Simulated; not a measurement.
FeSb:

```
Sb Fe
1.0
     4.06000    0.00000    0.00000
    -2.03000    3.51606    0.00000
     0.00000    0.00000    5.13000
Sb Fe
2 2
Direct
  0.66667 0.33333 0.75000
  0.33333 0.66667 0.25000
  0.00000 0.00000 0.50000
  0.00000 0.00000 0.00000
```

Program: an electronic-structure code. Alike in all runs: task single point; level PBE; potentials or basis built-in PAW; cell as given; cutoff (eV) 420; smearing fermi-dirac 0.05 eV. Hardware: 2 threads of AMD EPYC 7571, on a shared host.

Q: Order these runs on this cell by their wall time, lowest first.
A. spin non-collinear, random start; k mesh 6 × 6 × 4
B. spin off; k mesh 8 × 8 × 5
C. spin collinear, random start; k mesh 8 × 8 × 5

A: B (4.8 s), C (31 s), A (150 s).

Caveats: the starting moments weren't kept (some runs).
